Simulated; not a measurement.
# AlH3O3: gradients and densities at the nuclei, part 3 of 3

Aim: the electric field gradients, contact densities and, where there is spin, contact fields at the nuclei of AlH3O3, and how far they depend on positions and on the level of theory. The cell is a computed entry of the Materials Project. Planned: a single point, then r2SCAN, then a check of method with width, then PBE, crystal datasets, then a check of algorithm with beta with ndim with grid.

DFT, PBE, plane-wave PAW, default files, scalar-relativistic, as far as a step names no other. The steps go on from the part before.

**5. All-electron datasets made for the crystal**

File input.yaml:

```yaml
crystal:
  lattice:
    - [5.065757, 0.0, 0.0]
    - [-2.385552, 4.474014, 0.0]
    - [-0.576335, -2.037792, 4.811956]
  atoms:
    - { symbol: Al, position: [0.168916, 0.329411, 0.003711] }
    - { symbol: Al, position: [0.831084, 0.670589, 0.996289] }
    - { symbol: H, position: [0.063791, 0.633537, 0.410542] }
    - { symbol: H, position: [0.936209, 0.366463, 0.589458] }
    - { symbol: H, position: [0.542561, 0.912073, 0.209429] }
    - { symbol: H, position: [0.284899, 0.170968, 0.409006] }
    - { symbol: H, position: [0.715101, 0.829032, 0.590994] }
    - { symbol: H, position: [0.457439, 0.087927, 0.790571] }
    - { symbol: O, position: [0.052983, 0.518505, 0.78081] }
    - { symbol: O, position: [0.199722, 0.088109, 0.205587] }
    - { symbol: O, position: [0.565851, 0.733133, 0.217513] }
    - { symbol: O, position: [0.434149, 0.266867, 0.782487] }
    - { symbol: O, position: [0.800278, 0.911891, 0.794413] }
    - { symbol: O, position: [0.947017, 0.481495, 0.21919] }
kpoints:
  mp_grid: { grid: [5, 5, 4] }
scf:
  occupations: { method: fermi_dirac, width: 0.02 }
hamiltonian:
  xc: pbe
  pseudopotentials: { kind: all_electron, datasets: crystal }
output:
  forces: true
  stress: true
  populations: false
  efg:
    quadrupole_moments_barn: { Al: 0.1466, H: 0.00285783, O: -0.02558 }
    contact_densities: true
```

Command:

```bash
dft run input.yaml --threads 1 --pin off --max-ram 2560MiB --backend cpu --events-out ev --progress --plain --runs-dir out
```

The program printed:

```text
Warning: RAYON_NUM_THREADS=1 ignored (pool sized by the plan → 1); use --threads N
hamiltonian.pseudopotentials.datasets: crystal makes datasets for this crystal and solves the spheres of its atoms anew in each pass: cutoff 980.0 eV, the density's 3920.0 eV; recipe b4d1eba76535.33, for an error of 0.50 meV an atom under PBE, 7.0 meV for the cell; an energy difference from a run of another recipe may be off by several times the error for the cell, under r2SCAN by more, where some 0.1 meV an atom stays at smaller errors; H in spheres of 0.365 Å, 1 of its electrons in bands; O in spheres of 0.603 Å, 6 of its electrons in bands; Al in spheres of 0.937 Å, 3 of its electrons in bands, 8 on its site; only band paths and densities of states list, in semicore columns, the levels of the semicore shells that are solved separately: 2s of Al, 2p of Al
Engine: dft, x86_64-unknown-linux-gnu
Pseudopotentials: kind: all_electron
Pseudopotential: Al, paw, valence charge 11, recommended cutoff 980 eV (normal), crystal/all_electron/pbe/scalar/gaussian/Al, Koelling and Harmon's equation, gaussian nucleus
Pseudopotential: H, paw, valence charge 1, recommended cutoff 980 eV (normal), crystal/all_electron/pbe/scalar/gaussian/H, Koelling and Harmon's equation, gaussian nucleus
Pseudopotential: O, paw, valence charge 6, recommended cutoff 980 eV (normal), crystal/all_electron/pbe/scalar/gaussian/O, Koelling and Harmon's equation, gaussian nucleus
Functional definition: PBE
  parameter kappa = 0.804
  parameter beta = 0.06672455060314922
  exchange = pbe_x(kappa = kappa, mu = beta*pi^2/3)
  correlation = pbe_c(beta = beta)
Error: memory limit exceeded: the `scf loop` phase needs 4.51 GiB against the run's memory maximum of 2.50 GiB; largest carriers: site augmentations 3.44 GiB, ion tables 0.33 GiB, unmodelled-tail allowance 0.28 GiB, wavefunctions 0.22 GiB, density mixer 0.09 GiB; this run sums exchange and correlation above basis.xc_grid: 1 (its plan line states the level, which a resume's fixed deck keeps): xc box scratch, where this phase holds it, is freed by typing basis.xc_grid: 1 where that is served, the dense box, on which forces and the stress change with where the atoms sit on the grid; above 1 it holds sets of fields, each of the dense FFT grid's size, one where xc_sum_sets_ram_shed is told, and more where that grid is small for the threads, which a lower --threads can ease, or where more sets divide its points along the first axis more evenly among the threads; basis.xc_grid: 2 can take less where it holds more than four sets; beside a kernel that the sum folds it holds no such fields, which stand under nonlocal-correlation fold; on files that bring a core charge a lower level frees more under converged xc re-evaluation or converged xc re-evaluation excess, where this phase holds it, and far more under ion tables or, behind the SCF, source scf tables, which hold that charge on the exchange–correlation grid, the cube of the level in points for each point of the dense grid (where the key is left out runs that use forces, runs that use the stress, dielectric runs by a finite field, finite-displacement phonons, runs of phonons.displacement_patterns under a GGA or a meta-GGA, phonons by method: dfpt, dielectric runs by the response, runs on support functions, runs on PAW files under a meta-GGA or a hybrid on one, runs at kind: all_electron or under a hybrid on a GGA, runs under a text's formulas of a gradient, and runs on PAW files that evaluate rPW86 or Becke's exchange or LYP's correlation can take a finer level, which can go by the root key accuracy; a number is taken as typed; a frozen pass over a finer state takes that state's level too); a lower level also moves a phonon response's frequencies, a U that a linear-response series measures and a field's Born charges, by the response (dielectric, § Limitations, in the input reference) or by a finite field; with basis.ecutrho_ratio left out a phonons.method: dfpt run under a GGA can take a denser grid at level 1, and more memory; under checkpoint.post_process_only, output.atomic_orbital_hamiltonian's pass stands at its saved state's level: that level is lowered only in the run that saves the state, and a lower --threads takes less chiefly on a dense grid that is small for the threads; wavefunction blocks cannot be spilled: a run that solves its atoms' spheres anew in each pass reads every wavefunction block at once
with nothing else changed it takes a maximum of at least 4.51 GiB, with nothing to spare, and 4.97 GiB leaves up to a tenth: --max-ram 4.97GiB where that set the maximum, else more of the term that did, and with no share typed, where 4.97 GiB is over 0.88 of the host's memory or its container's limit, a share of 0.88 or more that holds the maximum too (--max-ram-frac F), where one does; The budget is ten elevenths of this run's memory maximum, which was set by `override`, `--max-ram`. Only more of that lifts it, as far as the next of its terms, where there is one: `probe`, the memory found free on the host or within its container's limit (plus what this process already holds); `hard-limit-fraction`, `--max-ram-frac`'s share of the host's memory or its container's limit, at most the whole. Or run on fewer --threads (every phase holds memory for each worker), or reduce the deck (k-points, bands, cutoff, basis.xc_grid; a resume cannot: its deck is fixed); --dry-run prints the memory plan (there is none under scf.eigensolver.kind: dense, nor of a phonons: deck that is refused for the q-mesh of its integrals; under relax.cell it leaves out what runs after the relaxation; the manual's page Python interface lists what else it leaves out, under The engine at run.memory_plan())
```

Run time: 7.3 s. Hardware: 1 thread of Intel Xeon Platinum 8488C (Sapphire Rapids), shared host; peak memory 0.37 GiB.

The program refused this input.

**6. A check on settings: scf.mixing.algorithm = msr1, scf.mixing.beta = 0.1, scf.mixing.ndim = 2, kpoints.mp_grid.grid = [4, 4, 3]**

input.yaml, as its differences from that of step 5:

```diff
@@ -21,8 +21,9 @@
 kpoints:
-  mp_grid: { grid: [5, 5, 4] }
+  mp_grid: { grid: [4, 4, 3] }
 scf:
   occupations: { method: fermi_dirac, width: 0.02 }
+  mixing: { algorithm: msr1, beta: 0.1, ndim: 2 }
 hamiltonian:
   xc: pbe
-  pseudopotentials: { kind: all_electron, datasets: crystal }
+  pseudopotentials: { kind: paw }
 output:
@@ -30,3 +31,3 @@
   stress: true
-  populations: false
+  populations: true
   efg:
```

Command:

```bash
dft run input.yaml --threads 1 --pin off --max-ram 2560MiB --backend cpu --events-out ev --progress --plain --runs-dir out
```

The program printed:

```text
Warning: RAYON_NUM_THREADS=1 ignored (pool sized by the plan → 1); use --threads N
[... 10 set-up lines as earlier in the session ...]
Crystal: 14 atoms, lattice volume = 109.059 Å³
Basis set: ecut = 420 eV, 2135 PW (Γ), exchange–correlation on 72×72×72 points (8 copies of the dense FFT grid, shifted against one another)
Bands: 38, of which v1, the nominal top of the filled ones, is band 24 counted from 1 (23 counted from 0)
[... 2 set-up lines as earlier in the session ...]
k-points: 26 of 48
[... 10 set-up lines as earlier in the session ...]
SCF iter   1: F=—  HF=-4584.132252 eV  |F-HF|=—  |Δ(HF+E_count)|=         —  Δρ=2.12e-3  dr2=2.47e-3  ethr=1.77e-3  ⟨swp⟩=6.2  Hψ=4732  notcnv=0  defer=24
preconditioner: auto → Resta (q_TF=auto, 2.380 Å⁻¹)  ε∞=2.9  [insulator: Δε(μ)=4.947 eV  Ē_g=18.003 eV  σ=0.020 eV  W_gap=1.00  n_scr=20 (ndim 2)  ℏωp=24.6 eV  f_vac=0.033  D(μ)=0.00/eV (n_scr^D=0)  ε∞_Penn≈2.9]
SCF iter   2: F=—  HF=-4584.131569 eV  |F-HF|=—  |Δ(HF+E_count)|=   6.83e-4  Δρ=1.87e-3  dr2=1.83e-3  ethr=5.15e-6  ⟨swp⟩=2.1  Hψ=1886  notcnv=0  defer=173
SCF iter   3: F=—  HF=-4584.130189 eV  |F-HF|=—  |Δ(HF+E_count)|=   1.38e-3  Δρ=6.44e-4  dr2=2.38e-4  ethr=3.82e-6  ⟨swp⟩=2.0  Hψ=1375  notcnv=0  defer=173
SCF iter   4: F=—  HF=-4584.129751 eV  |F-HF|=—  |Δ(HF+E_count)|=   4.38e-4  Δρ=2.22e-4  dr2=3.12e-5  ethr=4.97e-7  ⟨swp⟩=2.2  Hψ=1333  notcnv=0  defer=173
SCF iter   5: F=—  HF=-4584.129760 eV  |F-HF|=—  |Δ(HF+E_count)|=   9.29e-6  Δρ=9.77e-5  dr2=5.06e-6  ethr=6.50e-8  ⟨swp⟩=2.0  Hψ=1268  notcnv=0  defer=173
SCF iter   6: F=—  HF=-4584.129765 eV  |F-HF|=—  |Δ(HF+E_count)|=   4.36e-6  Δρ=2.69e-5  dr2=3.51e-7  ethr=1.05e-8  ⟨swp⟩=2.1  Hψ=1252  notcnv=0  defer=173
SCF iter   7: F=-4584.129764 eV  HF=-4584.129764 eV  |F-HF|=1.21e-8  |Δ(HF+E_count)|=   1.16e-7  Δρ=7.34e-6  dr2=4.19e-8  ethr=2.08e-10  ⟨swp⟩=10.8  Hψ=5432  notcnv=0
SCF 1 converged in 7 iterations: F = -4584.129764 eV  dr2 = 4.19e-8
SCF converged after 7 iterations
Free energy (F): -4584.129764 eV
Harris-Foulkes:  -4584.129764 eV  (|F-HF|=1.21e-8)
Internal energy: -4584.129764 eV  (E = F + TS)
E sigma→0 (E₀):  -4584.129764 eV
Fermi energy:    4.926028 eV
--- Per-component energies (eV) ---
  E_band       = -203.832812
  E_kinetic    = 1197.557738
  E_local      = -2692.561298  (includes V_loc(G=0)·N_el)
  E_nonlocal   = 316.606058
  E_hartree    = 950.261520
  E_xc         = -578.709463
  E_vxc        = -696.034173  (∫ρ·V_xc dr)
  E_paw        = -1890.076205  (= ΣΔE_a)
  E_vpaw       = -229.941762  (= ΣTr[D̂ρ^β])
  E_aug_tail   = 0.007716  (compensation charges beyond the density's cutoff)
  E_ewald      = -1887.215830
  E_smearing   = -0.000000  (= −TS)
  E_closure    = 0.000000  (closes the sum)
  Σ components = -4584.129764   (vs F -4584.129764, Δ=0.00e0)
--- Forces (eV/Å), atoms counted from 1 ---
  atom   1  Al    -0.02550952     0.01672795    -0.00954260
  atom   2  Al     0.02550952    -0.01672795     0.00954260
  atom   3  H      0.02823240    -0.02248351    -0.11758359
  atom   4  H     -0.02823240     0.02248351     0.11758359
  atom   5  H      0.05594192    -0.08623989    -0.02033635
  atom   6  H     -0.02962543     0.03418543    -0.07709685
  atom   7  H      0.02962543    -0.03418543     0.07709685
  atom   8  H     -0.05594192     0.08623989     0.02033635
  atom   9  O      0.00589748    -0.02308911    -0.10292295
  atom  10  O      0.03430622     0.03050684     0.10300283
  atom  11  O     -0.04696058     0.10253102    -0.00718961
  atom  12  O      0.04696058    -0.10253102     0.00718961
  atom  13  O     -0.03430622    -0.03050684    -0.10300283
  atom  14  O     -0.00589748     0.02308911     0.10292295
  max |Σ_I F_I| component: 3.47e-18 eV/Å
--- Stress (GPa, compression-positive) ---
        0.213560       0.193545      -0.256181
        0.193545       0.124658      -0.209635
       -0.256189      -0.209634      -0.334742
  P = ⅓ Tr σ = 0.0012 GPa (0.012 kbar)
--- PAW observables at the nuclei: V_zz in 10²¹ V/m², potentials from the cell's mean, atoms counted from 1 ---
  atom   1  Al V_zz =    -0.590164   η = 0.3104   by run symmetry: allowed   C_q = -2.0920 MHz
            electrostatic potential = -1225.301916 V   contact ρ = 10078.086977 e/Å³
  atom   2  Al V_zz =    -0.590164   η = 0.3104   by run symmetry: allowed   C_q = -2.0920 MHz
            electrostatic potential = -1225.301916 V   contact ρ = 10078.086977 e/Å³
  atom   3  H  V_zz =    +4.111715   η = 0.0314   by run symmetry: allowed   C_q = +0.2841 MHz
            electrostatic potential = -36.732816 V   contact ρ = 3.042552 e/Å³
  atom   4  H  V_zz =    +4.111715   η = 0.0314   by run symmetry: allowed   C_q = +0.2841 MHz
            electrostatic potential = -36.732816 V   contact ρ = 3.042552 e/Å³
  atom   5  H  V_zz =    +3.824720   η = 0.0133   by run symmetry: allowed   C_q = +0.2643 MHz
            electrostatic potential = -36.730879 V   contact ρ = 2.967608 e/Å³
  atom   6  H  V_zz =    +3.368326   η = 0.0578   by run symmetry: allowed   C_q = +0.2328 MHz
            electrostatic potential = -36.903627 V   contact ρ = 2.856047 e/Å³
  atom   7  H  V_zz =    +3.368326   η = 0.0578   by run symmetry: allowed   C_q = +0.2328 MHz
            electrostatic potential = -36.903627 V   contact ρ = 2.856047 e/Å³
  atom   8  H  V_zz =    +3.824720   η = 0.0133   by run symmetry: allowed   C_q = +0.2643 MHz
            electrostatic potential = -36.730879 V   contact ρ = 2.967608 e/Å³
  atom   9  O  V_zz =   +12.312439   η = 0.4358   by run symmetry: allowed   C_q = -7.6155 MHz
            electrostatic potential = -618.965522 V   contact ρ = 2154.747962 e/Å³
  atom  10  O  V_zz =   +10.909034   η = 0.5954   by run symmetry: allowed   C_q = -6.7475 MHz
            electrostatic potential = -619.090108 V   contact ρ = 2153.903249 e/Å³
  atom  11  O  V_zz =   +11.179035   η = 0.2731   by run symmetry: allowed   C_q = -6.9145 MHz
            electrostatic potential = -618.776653 V   contact ρ = 2154.914236 e/Å³
  atom  12  O  V_zz =   +11.179035   η = 0.2731   by run symmetry: allowed   C_q = -6.9145 MHz
            electrostatic potential = -618.776653 V   contact ρ = 2154.914236 e/Å³
  atom  13  O  V_zz =   +10.909034   η = 0.5954   by run symmetry: allowed   C_q = -6.7475 MHz
            electrostatic potential = -619.090108 V   contact ρ = 2153.903249 e/Å³
  atom  14  O  V_zz =   +12.312439   η = 0.4358   by run symmetry: allowed   C_q = -7.6155 MHz
            electrostatic potential = -618.965522 V   contact ρ = 2154.747962 e/Å³
--- Band table (eV; the first three rows and the last of 26) ---
  k-point 0: bands = ["-16.5693", "-15.3115", "-15.1906", "-14.9542", "-14.9473", "-14.6285", "-4.9968", "-3.7131", "-3.5886", "-2.7911", "-2.5451", "-2.4041", "-1.5424", "-0.7784", "-0.0447", "0.2746", "0.3100", "0.5802", "1.3060", "1.6326", "1.9518", "2.0298", "2.1693", "2.4067", "7.3892", "10.8692", "12.6831", "12.8276", "13.2255", "13.7186", "13.9795", "14.1369", "14.3766", "14.6938", "14.8138", "15.9779", "16.7341", "16.8567"]
  k-point 1: bands = ["-16.3319", "-15.4728", "-15.2307", "-15.1505", "-14.8959", "-14.6269", "-4.4129", "-3.5673", "-3.4854", "-2.6994", "-2.5608", "-2.2564", "-2.0226", "-0.6708", "-0.2153", "-0.0069", "0.3512", "0.4342", "1.0757", "1.5962", "1.6847", "1.9609", "2.0970", "2.3740", "8.6322", "10.5953", "12.1251", "12.9612", "13.2501", "13.6159", "13.7175", "13.8269", "14.3947", "14.8364", "15.0999", "15.9689", "16.5704", "16.9893"]
  k-point 2: bands = ["-16.3932", "-15.4066", "-15.3313", "-15.0141", "-14.8503", "-14.6693", "-4.7780", "-3.9772", "-3.6126", "-2.8448", "-2.3982", "-2.0759", "-1.6225", "-0.6518", "0.0426", "0.2707", "0.5313", "0.6551", "0.9685", "1.4996", "1.6952", "2.0296", "2.0778", "2.2440", "8.4101", "10.9337", "12.1446", "12.4663", "12.9106", "13.0936", "13.4100", "14.1451", "14.8329", "15.2284", "15.7063", "15.8645", "16.2585", "16.7059"]
  k-point 25: bands = ["-15.8104", "-15.7012", "-15.3655", "-15.1476", "-15.0791", "-14.7185", "-4.2208", "-3.8983", "-3.5283", "-2.7156", "-2.5006", "-2.2213", "-1.3818", "-0.5055", "-0.2805", "-0.1048", "0.5418", "1.0239", "1.1210", "1.1418", "1.4316", "1.7537", "1.9687", "2.1641", "9.9612", "10.9541", "11.4111", "11.6269", "12.5638", "13.1332", "13.5714", "14.6363", "14.8792", "15.2948", "15.5740", "15.7990", "16.5345", "16.8254"]
--- Löwdin populations: 14 sites ---
  site symbol       q [e]
     0     Al      1.7273
     1     Al      1.7273
     2      H      0.6240
     3      H      0.6240
     4      H      0.6150
     5      H      0.6258
     6      H      0.6258
     7      H      0.6150
     8      O      6.7357
     9      O      6.7506
    10      O      6.7238
    11      O      6.7238
    12      O      6.7506
    13      O      6.7357
  spilling = 0.008244 (of n_electrons = 48.000000)
```

Run time: 10 s. Hardware: 1 thread of Intel Xeon Platinum 8488C (Sapphire Rapids), shared host; peak memory 0.5 GiB.

State: gap on the mesh 4.94 eV, largest force 0.123 eV/Å, pressure 0.0 GPa.

What changed since step 2 (V_zz in 10²¹ V/m²):

```tsv
site	atoms	V_zz, PBE	V_zz, new settings	η, PBE	η, new settings
Al	1, 2	-0.59	-0.59	0.31	0.31
H3	3, 4	4.11	4.11	0.03	0.03
H5	5, 8	3.82	3.82	0.01	0.01
H6	6, 7	3.37	3.37	0.06	0.06
O9	9, 14	12.31	12.31	0.44	0.44
O10	10, 13	10.91	10.91	0.60	0.60
O11	11, 12	11.18	11.18	0.27	0.27
```

The sizes of the gradients above 0.15 moved by less than 0.1 % at any site. The free energy stayed within 0.1 meV/atom. These settings are under the usual standard, though here the error is small.

**7. Spectra that follow from step 2**

¹⁷O (I = 5/2, Q = -25.58 mb) at 11.7 T, Larmor frequency 67.6 MHz. Second-order quadrupolar shifts of the central transition; chemical shifts are not computed, so all sites share one zero.

```tsv
site	count	C_Q (MHz)	η	ν_Q (MHz)	δ_QIS (ppm)
O9	2	-7.62	0.44	1.14	-81.1
O10	2	-6.75	0.60	1.01	-66.9
O11	2	-6.91	0.27	1.04	-64.4
```

¹⁷O central transition, under fast magic-angle spinning:

kHz, intensity and a bar:
```
    -13.8          0 
    -12.9          3 #
    -12.1          3 #
    -11.3          3 #
    -10.4         11 ###
     -9.6         19 ######
     -8.8         26 ########
     -7.9         38 ###########
     -7.1         68 ####################
     -6.3         84 #########################
     -5.4         95 ############################
     -4.6         85 ##########################
     -3.8        100 ##############################
     -3.0         88 ##########################
     -2.1         80 ########################
     -1.3         61 ##################
     -0.5         21 ######
      0.4          0
```

**8. Outcome**

The summary covers parts 1 to 3.

| quantity | value |
| --- | --- |
| state (step 2) | gap on the mesh 4.95 eV, largest force 0.123 eV/Å, pressure 0.0 GPa |
| V_zz by site, step 2 (10²¹ V/m²) | Al -0.59, H3 4.11, H5 3.82, H6 3.37, O9 12.31, O10 10.91, O11 11.18 |
| largest C_Q in size, step 2 | 7.62 MHz, ¹⁷O at O9 |
| step 3 (functional r2SCAN) against step 2 | 2.6 % in the median, 4 % at the site that moves most (small gradients counted from 0.15; O11, 11.18 to 11.67) |
| step 4 (scf.occupations.method = tetrahedron_uncorrected, scf.occupations.width removed) against step 2 | less than 0.1 % at any site |
| step 5 | refused |
| step 6 (scf.mixing.algorithm = msr1, scf.mixing.beta = 0.1, scf.mixing.ndim = 2, kpoints.mp_grid.grid = [4, 4, 3]) against step 2 | less than 0.1 % at any site; coarse settings |

**Reading.** The largest gradient sits at O9 (1 H at 0.97 Å, 2 Al at 1.92–1.93 Å). Going from PBE to r2SCAN moves the gradients by up to 4 %. At 11.7 T the ¹⁷O line of the largest coupling listed spans about 13 kHz under magic-angle spinning and 37 kHz static, from the quadrupolar part alone (no shift anisotropy).

The gaps are Kohn-Sham values of a semilocal functional, not quasiparticle or optical gaps. Such gaps usually fall short of the measured ones.
